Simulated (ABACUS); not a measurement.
# YC2 (I4/mmm) in ABACUS: reference runs

How does YC2 come out in PBE? The cell is run as given and disturbed.

Program: ABACUS 3.10.1. These are calculated values, not measurements. Logs are shortened: lines on timing, memory, paths and dates and some standing lists are left out, and cuts for length are marked.

**1. The crystal as given**

It takes space group I4/mmm (No. 139, tetragonal). Conventional cell: a = 3.677 Å, b = 3.677 Å, c = 6.188 Å, α = 90.00°, β = 90.00°, γ = 90.00°. Around Y (site symmetry 4/mmm) lie 10 C at 2.44 to 2.68 Å. C (site symmetry 4mm) has 1 C at 1.30 Å as nearest neighbours.

**2. Single point, PBE**

The input, INPUT:

```
INPUT_PARAMETERS
suffix              YC2
calculation         scf
basis_type          pw
pseudo_dir          ./
symmetry            1
dft_functional      pbe
ecutwfc             82
pseudo_rcut         10
nspin               1
nbands              14
ks_solver           dav
smearing_method     fd
smearing_sigma      0.00367493
scf_thr             1e-08
scf_nmax            100
mixing_type         broyden
mixing_beta         0.7
cal_force           1
cal_stress          1
kpar                4
```

The input, STRU:

```
ATOMIC_SPECIES
Y 88.9058 Y.upf
C 12.0110 C.upf

LATTICE_CONSTANT
1.8897261246

LATTICE_VECTORS
-1.8385500000 1.8385500000 3.0941000000
1.8385500000 -1.8385500000 3.0941000000
1.8385500000 1.8385500000 -3.0941000000

ATOMIC_POSITIONS
Direct

Y
0.0
1
0.0000000000 0.0000000000 0.0000000000 1 1 1

C
0.0
2
0.6049000000 0.6049000000 0.0000000000 1 1 1
0.3951000000 0.3951000000 0.0000000000 1 1 1
```

The input, KPT:

```
K_POINTS
0
Gamma
10 10 10 0 0 0
```

Potentials or basis: PseudoDojo NC SR 0.4.1 PBE standard, plane waves.

On the command line:

```console
$ OMP_NUM_THREADS=1 mpirun -np 4 abacus > log
```

running log:

```text
ABACUS v3.10.1

               Atomic-orbital Based Ab-initio Computation at UStc

 ------------------------------------------------------------------------------------

 READING GENERAL INFORMATION
                           global_out_dir = OUT.YC2/
                           global_in_card = INPUT
                               pseudo_dir = ./
                              orbital_dir =
                                    DSIZE = 4
                                    GSIZE = 1

 READING UNITCELL INFORMATION
                                    ntype = 2
                  lattice constant (Bohr) = 1.88973
              lattice constant (Angstrom) = 1

 READING ATOM TYPE 1
                               atom label = Y
                      L=0, number of zeta = 1
                      L=1, number of zeta = 1
                      L=2, number of zeta = 1
             number of atom for this type = 1

 READING ATOM TYPE 2
                               atom label = C
                      L=0, number of zeta = 1
                      L=1, number of zeta = 1
                      L=2, number of zeta = 1
             number of atom for this type = 2

                        TOTAL ATOM NUMBER = 3
DIRECT COORDINATES
    atom                   x                   y                   z     mag                  vx                  vy                  vz
taud_Y1            0.0000000000        0.0000000000        0.0000000000  0.0000        0.0000000000        0.0000000000        0.0000000000
taud_C1            0.6049000000        0.6049000000        0.0000000000  0.0000        0.0000000000        0.0000000000        0.0000000000
taud_C2            0.3951000000        0.3951000000        0.0000000000  0.0000        0.0000000000        0.0000000000        0.0000000000

                          Volume (Bohr^3) = 282.32
                             Volume (A^3) = 41.8355

 Lattice vectors: (Cartesian coordinate: in unit of a_0)
             -1.83855            +1.83855             +3.0941
             +1.83855            -1.83855             +3.0941
             +1.83855            +1.83855             -3.0941
 Reciprocal vectors: (Cartesian coordinate: in unit of 2 pi/a_0)
                   +0           +0.271953           +0.161598
            +0.271953                  +0           +0.161598
            +0.271953           +0.271953                  +0
 The esolver type has been set to : ksdft_pw

                PAO radial cut off (Bohr) = 10

 Read in pseudopotential file is Y.upf
                     pseudopotential type = NC
          exchange-correlation functional = PBE
                 nonlocal core correction = 1
                        valence electrons = 11
                                     lmax = 2
                           number of zeta = 4
                     number of projectors = 6
                           L of projector = 0
[... 5 lines left out ...]
                PAO radial cut off (Bohr) = 10

 Read in pseudopotential file is C.upf
                     pseudopotential type = NC
          exchange-correlation functional = PBE
                 nonlocal core correction = 1
                        valence electrons = 4
                                     lmax = 1
                           number of zeta = 2
                     number of projectors = 4
                           L of projector = 0
                           L of projector = 0
                           L of projector = 1
                           L of projector = 1
     initial pseudo atomic orbital number = 18

 SETUP THE ELECTRONS NUMBER
             electron number of element Y = 11
       total electron number of element Y = 11
             electron number of element C = 4
       total electron number of element C = 8
            AUTOSET number of electrons:  = 19
                           occupied bands = 10
                                   NBANDS = 14
                                   NLOCAL = 27

%%%%%%%%%%%%%%%%%%%%%%%%%%%%%%%%%%%%%%%%%%%%%%%%%%%%%%%%%%%%%%%%%%%%%%%%%%%%%%%%%%%%%%%%%%%%%%%%%%%%%%%%%%
 Warning: the number of valence electrons in pseudopotential > 3 for Y: [Kr] 4d1 5s2
 Pseudopotentials with additional electrons can yield (more) accurate outcomes, but may be less efficient.
 If you're confident that your chosen pseudopotential is appropriate, you can safely ignore this warning.
%%%%%%%%%%%%%%%%%%%%%%%%%%%%%%%%%%%%%%%%%%%%%%%%%%%%%%%%%%%%%%%%%%%%%%%%%%%%%%%%%%%%%%%%%%%%%%%%%%%%%%%%%%

 SETUP THE PLANE WAVE BASIS
 energy cutoff for charge/potential (unit:Ry) = 328
            fft grid for charge/potential = [ 45, 45, 45 ]
                        fft grid division = [ 1, 1, 1 ]
        big fft grid for charge/potential = [ 45, 45, 45 ]
                                     nbxx = 91125
                                     nrxx = 91125

 SETUP PLANE WAVES FOR CHARGE/POTENTIAL
                    number of plane waves = 28193
                         number of sticks = 1493

 PARALLEL PW FOR CHARGE/POTENTIAL
     PROC   COLUMNS(POT)             PW
        1           1493          28193
 --------------- sum -------------------
        1           1493          28193
                            number of |g| = 1738
                                  max |g| = 29.6361
                                  min |g| = 0

----------- Double Check Mixing Parameters Begin ------------
mixing_type: broyden
mixing_beta: 0.7
mixing_gg0: 1
mixing_gg0_min: 0.1
mixing_ndim: 8
----------- Double Check Mixing Parameters End ------------

 LATTICE VECTORS: (CARTESIAN COORDINATE: IN UNIT OF A0)
             -1.83855            +1.83855             +3.0941
             +1.83855            -1.83855             +3.0941
             +1.83855            +1.83855             -3.0941
                       right hand lattice = 1
                                   NORM_A = 4.04153
                                   NORM_B = 4.04153
                                   NORM_C = 4.04153
                           ALPHA (DEGREE) = 125.881
                           BETA  (DEGREE) = 125.881
                           GAMMA (DEGREE) = 80.0835

 The lattice vectors have been changed (STRU_SIMPLE.cif)

(for optimal symmetric configuration:)
                             BRAVAIS TYPE = 6
                     BRAVAIS LATTICE NAME = 06. Tetrogonal I (body-centered)
                                    ibrav = 6
                                    IBRAV = 6
                                  BRAVAIS = BODY CENTERED TETROGONAL CELL
                       LATTICE CONSTANT A = 3.6771
                                C/A RATIO = 1.6829
Original cell was already a primitive cell.
                        ROTATION MATRICES = 16
              PURE POINT GROUP OPERATIONS = 16
                   SPACE GROUP OPERATIONS = 16
                              POINT GROUP = D_4h
               POINT GROUP IN SPACE GROUP = D_4h

 SETUP K-POINTS
                                    nspin = 1
                   Input type of k points = Monkhorst-Pack(Gamma)
                                   nkstot = 1000
                       right hand lattice = 1
(for reciprocal lattice: )
                             BRAVAIS TYPE = 6
                     BRAVAIS LATTICE NAME = 06. Tetrogonal I (body-centered)
                                    ibrav = 6
                       right hand lattice = 1
(for k-lattice: )
                             BRAVAIS TYPE = 6
                     BRAVAIS LATTICE NAME = 06. Tetrogonal I (body-centered)
                                    ibrav = 6
                       right hand lattice = 1
                        ROTATION MATRICES = 16
                               nkstot_ibz = 102
K-POINTS REDUCTION ACCORDING TO SYMMETRY
     IBZ    DIRECT_X    DIRECT_Y    DIRECT_Z  WEIGHT  ibz2bz
       1  0.00000000  0.00000000  0.00000000  0.0010       0
       2 -0.10000000  0.00000000  0.10000000  0.0080       1
       3 -0.20000000  0.00000000  0.20000000  0.0080       2
       4 -0.30000000  0.00000000  0.30000000  0.0080       3
       5 -0.40000000  0.00000000  0.40000000  0.0080       4
       6  0.50000000  0.00000000  0.50000000  0.0040       5
[... 22 lines left out ...]
      29  0.50000000  0.40000000  0.10000000  0.0160      45
      30 -0.40000000  0.40000000  0.00000000  0.0040      46
[... 72 further k points ...]

                               nkstot now = 102
[... K-POINTS DIRECT COORDINATES: 102 rows ...]

           k-point number in this process = 26
       minimum distributed K point number = 25
[... stars of the k points ...]

[... K-POINTS CARTESIAN COORDINATES: 26 rows ...]

[... K-POINTS DIRECT COORDINATES: 26 rows ...]

 SETUP PLANE WAVES FOR WAVE FUNCTIONS
     energy cutoff for wavefunc (unit:Ry) = 82
              fft grid for wave functions = [ 45, 45, 45 ]
                    number of plane waves = 4899
                         number of sticks = 469

 PARALLEL PW FOR WAVE FUNCTIONS
     PROC   COLUMNS(POT)             PW
        1            469           4899
 --------------- sum -------------------
        1            469           4899

 SETUP NONLOCAL PSEUDOPOTENTIALS IN PLANE WAVE BASIS
 Y non-local projectors:
 projector 1 L=0
 projector 2 L=0
 projector 3 L=1
 projector 4 L=1
 projector 5 L=2
 projector 6 L=2
 C non-local projectors:
 projector 1 L=0
 projector 2 L=0
 projector 3 L=1
 projector 4 L=1
      TOTAL NUMBER OF NONLOCAL PROJECTORS = 34

 Init Non-Local PseudoPotential table :
 Init Non-Local-Pseudopotential done.

                                     npwx = 3551

 Make real space PAO into reciprocal space.
       max mesh points in Pseudopotential = 1001
     dq(describe PAO in reciprocal space) = 0.01
                                    max q = 1091

 number of pseudo atomic orbitals for Y is 4
WARNING: norm of atomic wavefunction # 3 of atomic type Y is 0.999549, renormalized
WARNING: norm of atomic wavefunction # 4 of atomic type Y is 0.999108, renormalized

 number of pseudo atomic orbitals for C is 2
WARNING: norm of atomic wavefunction # 2 of atomic type C is 0.999989, renormalized

 -------------------------------------------
 SELF-CONSISTENT
 -------------------------------------------
                                 init_chg = atomic

 PW ALGORITHM --------------- ION=   1  ELEC=   1--------------------------------

 Density error is 0.585674800818
                          Error Threshold = 0.01
----------------------------------------------------------
     Energy           Rydberg                 eV
----------------------------------------------------------
 E_KohnSham     -105.5468881246      -1436.0390846625
 E_Harris       -105.2053404072      -1431.3920895675
 E_Fermi        0.7554352757         10.2782242202
----------------------------------------------------------
[... 63 lines left out ...]
 Density error is 6.89095367455e-09
                          Error Threshold = 3.42348346222e-10
----------------------------------------------------------
     Energy           Rydberg                 eV
----------------------------------------------------------
 E_KohnSham     -105.7391674811      -1438.6551795192
 E_KS(sigma->0) -105.7389029631      -1438.6515805666
 E_Harris       -105.7391180679      -1438.6545072184
 E_band         -6.0201012826        -81.9076799798
 E_one_elec     -11.7559840205       -159.9483682763
 E_Hartree      14.5591120440        198.0868816193
 E_xc           -24.4421660547       -332.5527298066
 E_Ewald        -84.0996004138       -1144.2337651503
 E_entropy(-TS) -0.0005290361        -0.0071979052
 E_descf        0.0000000000         0.0000000000
 E_exx          0.0000000000         0.0000000000
 E_Fermi        0.8138802236         11.0734085310
----------------------------------------------------------

 charge density convergence is achieved
 final etot is -1438.6551795 eV
 EFERMI = 11.073408531 eV

 STATE ENERGY(eV) AND OCCUPATIONS    NSPIN == 1
 1/26 kpoint (Cartesian) = 0.0000 0.0000 0.0000 (3473 pws)
       1       -31.6001     0.00200000
       2       -11.5746     0.00200000
       3       -11.5746     0.00200000
       4       -11.3757     0.00200000
       5       -4.55321     0.00200000
       6        5.29590     0.00200000
       7        6.23199     0.00200000
       8        7.78179     0.00200000
       9        7.78179     0.00200000
      10        10.5694     0.00199992
      11        10.5694     0.00199992
      12        11.5399    1.77537e-07
      13        13.5582    5.22531e-25
      14        14.0189    5.21014e-29
[... 65 lines left out ...]
 6/26 kpoint (Cartesian) = 0.13598 0.27195 0.080799 (3526 pws)
       1       -31.5701     0.00800000
       2       -12.0154     0.00800000
       3       -11.5612     0.00800000
       4       -11.4648     0.00800000
       5       -3.65140     0.00800000
       6        3.51325     0.00800000
       7        5.62757     0.00800000
       8        6.18650     0.00800000
       9        7.87619     0.00800000
      10        13.0513    5.28475e-20
      11        14.0351    1.50744e-28
      12        14.3564    2.43918e-31
      13        14.6932    2.89686e-34
      14        14.7341    1.27883e-34

[... levels at 20 further k points ...]

------------------------------------------------------------------------------------------
 TOTAL-FORCE (eV/Angstrom)
------------------------------------------------------------------------------------------
                        Y1         0.0000000000         0.0000000000         0.0000000000
                        C1         0.0000000000         0.0000000000         0.0841935007
                        C2         0.0000000000         0.0000000000        -0.0841935007
------------------------------------------------------------------------------------------

----------------------------------------------------------------
 TOTAL-STRESS (KBAR)
----------------------------------------------------------------
         0.2650953937        -0.0000000000        -0.0000000000
        -0.0000000000         0.2650953937         0.0000000000
         0.0000000000         0.0000000000         7.7144888680
----------------------------------------------------------------
 TOTAL-PRESSURE: 2.748227 KBAR

 --------------------------------------------
 !FINAL_ETOT_IS -1438.6551795192062855 eV
 --------------------------------------------
```

Wall time 21 s (4 MPI ranks of Intel Xeon Platinum 8488C (Sapphire Rapids), shared host); peak memory 0.4 GiB.

What came out:

```
Free energy            : -1438.6552 eV
Pressure               : 0.3 GPa
Largest force          : 0.084 eV/Å
Band gap on the k mesh : none (metal or under the smearing width)
```

Forces on the atoms (eV/Å):
```
Y    0.000  0.000  0.000
C    0.000  0.000  0.084
C    0.000  0.000 -0.084
```

Caveat: there are fewer bands than atomic start orbitals, so a level may be missed at k points of high symmetry.

**3. Single point, PBE (atoms moved at random, drawn with an rms of 0.05 Å)**

INPUT is that of step 2.

The input, STRU:

```
ATOMIC_SPECIES
Y 88.9058 Y.upf
C 12.0110 C.upf

LATTICE_CONSTANT
1.8897261246

LATTICE_VECTORS
-1.8385500000 1.8385500000 3.0941000000
1.8385500000 -1.8385500000 3.0941000000
1.8385500000 1.8385500000 -3.0941000000

ATOMIC_POSITIONS
Direct

Y
0.0
1
0.0029020000 -0.0127400000 -0.0039200000 1 1 1

C
0.0
2
0.6105940000 0.6082500000 -0.0012950000 1 1 1
0.3841260000 0.3866540000 -0.0049550000 1 1 1
```

KPT is that of step 2.

Potentials or basis: PseudoDojo NC SR 0.4.1 PBE standard, plane waves.

On the command line:

```console
$ OMP_NUM_THREADS=1 mpirun -np 4 abacus > log
```

running log:

```text
ABACUS v3.10.1

               Atomic-orbital Based Ab-initio Computation at UStc

 ------------------------------------------------------------------------------------

 READING GENERAL INFORMATION
                           global_out_dir = OUT.YC2/
                           global_in_card = INPUT
                               pseudo_dir = ./
                              orbital_dir =
                                    DSIZE = 4
                                    GSIZE = 1

 READING UNITCELL INFORMATION
                                    ntype = 2
                  lattice constant (Bohr) = 1.88973
              lattice constant (Angstrom) = 1

 READING ATOM TYPE 1
[... 446 lines left out ...]
       6        3.31186     0.00200000
       7        5.83860     0.00200000
       8        6.47476     0.00200000
       9        7.99673     0.00200000
      10        12.7012    8.40450e-19
      11        13.5828    1.85007e-26
      12        14.3482    4.16157e-33
      13        14.7449    1.49038e-36
      14        14.8510    1.78459e-37

[... levels at 120 further k points ...]

------------------------------------------------------------------------------------------
 TOTAL-FORCE (eV/Angstrom)
------------------------------------------------------------------------------------------
                        Y1         0.1987666510        -0.1799386838         0.1416107036
                        C1        -0.0838439349        -0.0155024726        -3.6518966421
                        C2        -0.1149227160         0.1954411565         3.5102859385
------------------------------------------------------------------------------------------

----------------------------------------------------------------
 TOTAL-STRESS (KBAR)
----------------------------------------------------------------
         0.4630093566        -1.1284232054        -0.0113579619
        -1.1284232054         0.4632034970        -1.0864181749
        -0.0113579619        -1.0864181749      -137.7771219011
----------------------------------------------------------------
 TOTAL-PRESSURE: -45.616970 KBAR

 --------------------------------------------
 !FINAL_ETOT_IS -1438.5025674857758986 eV
 --------------------------------------------
```

Wall time 1.8 min (4 MPI ranks of Intel Xeon Platinum 8488C (Sapphire Rapids), shared host); peak memory 0.8 GiB.

What came out:

```yaml
Free_energy: -1438.5026 eV
Pressure: -4.6 GPa
Largest_force: 3.653 eV/Å
Band_gap_on_the_k_mesh: none (metal or under the smearing width)
```

Forces on the atoms (eV/Å):
```
Y    0.199 -0.180  0.142
C   -0.084 -0.016 -3.652
C   -0.115  0.195  3.510
```

Caveat: there are fewer bands than atomic start orbitals, so a level may be missed at k points of high symmetry.
